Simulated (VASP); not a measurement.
A run of VASP 6.6.1 is set up as follows.

INCAR

```
PREC = Accurate ; ENCUT = 600
EDIFF = 1E-7 ; ISMEAR = 0
SIGMA = 0.02 ; LREAL = False
LASPH = True ; NELM = 100
ALGO = Fast ; ISIF = 3
LWAVE = False ; LCHARG = False
GGA = PS ; IBRION = 2
NSW = 100 ; EDIFFG = -0.005
```

File KPOINTS:

```
Automatic mesh
0
Gamma
  12 12 12
```

The input POSCAR:

```
CuCl
1.0
    1.9052976451      1.1000241083      3.0543332198
   -1.9052976451      1.1000241083      3.0543332198
    0.0000000000     -2.2000482165      3.0543332198
Cu Cl
1 1
Direct
    0.0113060300      0.0113060300      0.0113060300
    0.7556926400      0.7556926400      0.7556926400
```

Potentials or basis: VASP PAW PBE potentials, release 64 (Cu, Cl).

Launch:

```sh
$ cat potpaw_PBE.64/Cu/POTCAR potpaw_PBE.64/Cl/POTCAR > POTCAR
$ mpirun -np 1 vasp_std > vasp.out
```

**Question.** Predict the band gap on the k mesh.

**Answer.** 0.55 eV, direct.

**Question.** Predict the space group after relaxing (to 0.05 Å).

**Answer.** F-43m (No. 216).

**Question.** What does it give for the relaxed volume?

**Answer.** 18.60 Å³/atom.

**Question.** Predict the relaxed cell.

**Answer.** a = 3.747 Å, b = 3.747 Å, c = 3.747 Å, α = 60.01°, β = 60.01°, γ = 60.01°.

Final structure:
```
CELL_PARAMETERS angstrom
1.87357 1.08171 3.05911
-1.87357 1.08171 3.05911
0.00000 -2.16341 3.05911
ATOMIC_POSITIONS crystal
Cu 0.00853 0.00853 0.00853
Cl 0.75847 0.75847 0.75847
```

Caveat: the PAW data sets were made with another functional, which shifts forces and pressure a little. A k mesh can miss the band edges.

Time and hardware: the PBEsol cell relaxation behind this (2 atoms in its input) took 15 min of wall time on one MPI rank of Intel Xeon Platinum 8488C (Sapphire Rapids). The host was shared with other jobs.
